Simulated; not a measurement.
YSi:

```
Y Si
1.0
     2.14330   -5.28377    0.00000
     2.14330    5.28377    0.00000
     0.00000    0.00000    3.83365
Y Si
2 2
Direct
  0.85937 0.14063 0.25000
  0.14063 0.85937 0.75000
  0.57552 0.42448 0.25000
  0.42448 0.57552 0.75000
```

The cell is a database's computed one.

```yaml
Program: an electronic-structure code
Task: relaxation of cell and atoms
Functional: RPBE
Dispersion: D4
Potentials_or_basis: built-in PAW
Cutoff: "420 eV (not typed: the program's choice for these potentials)"
k_mesh: 7 × 7 × 7
Occupations: fermi-dirac, width 0.05 eV
Spin: no spin polarisation
```

At the start: volume 21.71 Å³/atom.

Problem. Where does the relaxation end?

Solution. It ends after 5 steps and the volume is 21.14 Å³/atom (-2.6 %); space group Cmcm (No. 63, to 0.05 Å).

Step by step:
```
step  energy change (eV)  largest force (eV/Å)  volume (Å³)
   1              0.0000                0.0622        86.83
   2             -0.0173                0.0312        84.69
   3             -0.0174                0.0263        84.64
   4             -0.0176                0.0056        84.55
   5             -0.0174                0.0056        84.55
```

Final structure:
```cif
data_structure
_symmetry_space_group_name_H-M 'P 1'
_symmetry_Int_Tables_number 1
_cell_length_a 5.6490
_cell_length_b 5.6490
_cell_length_c 3.8051
_cell_angle_alpha 90.000
_cell_angle_beta 90.000
_cell_angle_gamma 135.867
_cell_volume 84.55
loop_
_atom_site_label
_atom_site_type_symbol
_atom_site_fract_x
_atom_site_fract_y
_atom_site_fract_z
_atom_site_occupancy
Y1 Y 0.85915 0.14085 0.25000 1
Y2 Y 0.14085 0.85915 0.75000 1
Si1 Si 0.57613 0.42387 0.25000 1
Si2 Si 0.42387 0.57613 0.75000 1
```

Caveat: the plane-wave basis is chosen anew once the cell has moved, so the energies of steps on either side of that aren't comparable; the PAW data sets come from PBE, with cores solved anew for the run's functional, which leaves a small shift of forces and pressure.

Run time: the RPBE+D4 cell relaxation behind this (4 atoms in its input) took 9.3 s (wall time) on 2 threads of Intel Xeon 6975P-C (Granite Rapids), with a peak memory of 0.49 GiB. Launch command: `dft run input.yaml --threads 2 --pin off --max-ram 5632MiB --backend cpu --events-out ev --progress --plain --runs-dir out`. The host was shared, and the program was a development build.
